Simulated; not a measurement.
**AlAu under changes of volume**

One of the cells (16.755 Å³/atom); the others are scaled copies at fixed shape and fractional positions:

```
CELL_PARAMETERS angstrom
3.22394 0.00000 0.00000
0.00000 3.22394 0.00000
0.00000 0.00000 3.22394
ATOMIC_POSITIONS crystal
Au 0.50000 0.50000 0.50000
Al 0.00000 0.00000 0.00000
```

The cell comes from a database or a generator and needn't be the stable form of this composition.

```yaml
Program: an electronic-structure code
Functional: r2SCAN
Potentials_or_basis: all-electron LAPW, scalar-relativistic
Cutoff: 207 eV (chosen from the basis error)
Basis_error_allowed: 0.001 eV/atom
k_mesh: 8 × 8 × 8
Occupations: fermi-dirac, width 0.05 eV
Spin: no spin polarisation
```

```tsv
volume (Å³/atom)	energy over the lowest point (meV/atom)	pressure (GPa)
15.749	?	?
16.084	0.00	0.0
16.419	2.69	-2.6
16.755	10.45	-4.8
17.090	22.68	-6.8
17.425	38.66	-8.4
17.760	57.68	-9.8
```

What does the run at 15.749 Å³/atom give?

Energy over the lowest point 3.05 meV/atom; pressure 3.0 GPa.

Worked out: A Birch-Murnaghan fit of order 3 (a polynomial in V^(-2/3)) to the other rows has its minimum at 16.10 Å³/atom with B0 = V·E''(V) = 138 GPa and B' = 6.6. It gives 3.43 meV/atom at 15.749 Å³/atom, against the run's 3.05, and -dE/dV = 3.2 GPa, against 3.0.

Energies are extrapolated to zero smearing.

Cost: 7 timed runs behind this (r2SCAN single point; inputs of 2 atoms) needed 57 to 66 s of wall time each (median 59 s), on one thread of Intel Xeon at 2.5 GHz (Skylake/Cascade Lake). Launch command: `dft run input.yaml --threads 1 --pin off --max-ram 3072MiB --backend cpu --events-out ev --progress --plain --runs-dir out`. The hosts were shared, so the times are rough. The program was a development build.
